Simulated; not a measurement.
# Two inputs for Ba3MgTa2O9

Cell: a COD entry.

```cif
data_Ba3MgTa2O9
_symmetry_space_group_name_H-M 'P-3m1'
_symmetry_Int_Tables_number 164
_cell_length_a 5.7738
_cell_length_b 5.7738
_cell_length_c 7.0938
_cell_angle_alpha 90.000
_cell_angle_beta 90.000
_cell_angle_gamma 120.000
loop_
_atom_site_label
_atom_site_type_symbol
_atom_site_symmetry_multiplicity
_atom_site_Wyckoff_symbol
_atom_site_fract_x
_atom_site_fract_y
_atom_site_fract_z
Ba1 Ba 2 d 0.3333 0.6667 0.6650
Ba3 Ba 1 a 0.0000 0.0000 0.0000
Mg Mg 1 b 0.0000 0.0000 0.5000
Ta Ta 2 d 0.3333 0.6667 0.1776
O7 O 3 e 0.5000 0.0000 0.0000
O10 O 6 i 0.1708 0.3416 0.3251
```

One atom of each set is listed.

Reference run. All values are calculated (DFT, PBE, plane waves and PAW, scalar-relativistic, 420 eV cutoff, Γ-centred 5×5×4 k-points, Fermi–Dirac smearing 0.02 eV), not measured.

Task: The input is changed as follows: `scf.algorithm`: not typed → direct_min; `total_charge`: not typed → -1. What happens to V_zz (10²¹ V/m²) and η?

Result: 

```csv
site,V_zz reference,η reference,V_zz changed,η changed
Ba1,0.91,0.00,0.50,0.00
Ba3,-1.29,0.00,-0.70,0.00
Mg,-0.16,0.00,-0.15,0.00
Ta,3.73,0.00,0.86,0.00
O7,2.21,0.05,1.55,0.05
O10,0.43,0.71,-0.31,0.51
```

The largest change of V_zz along a kept axis is on Ta, from 3.73 to 0.86. In per cent, |V_zz| changes by -77 on Ta, -30 on O (all sites that start above 2). On O10 the largest principal value lies along another axis in the second run, so the two V_zz can't be compared directly. The changed cell holds a charge of -1 on a uniform background, so it isn't the neutral crystal. It has an odd number of electrons and no spin polarisation, so the extra carrier is shared by both spins and spread out, where a real one carries spin and can localise. At these positions the changed run has forces up to 1.7 eV/Å, so its atoms aren't at their own equilibrium. The gap no longer holds the Fermi energy in the changed run, so its gradients also hang on the k-mesh and the smearing. SCF iterations: 7 and 8.

On the reference run: Without spin–orbit coupling the gradients at and beside Ta can be off by some per cent, at some sites by more. With these PAW files V_zz is typically within 2 to 3 % of all-electron values, but misses above 10 % occur on Ta.

Timing: of two timed runs behind this (inputs of 15 atoms), the shorter took 23 s of wall time and the longer 99 s, on one thread of Arm Neoverse V2. Launch command: `dft run input.yaml --threads 1 --pin off --max-ram 2560MiB --backend cpu --events-out ev --progress --plain --runs-dir out`. The hosts were shared, so the times are rough. The program was a development build.
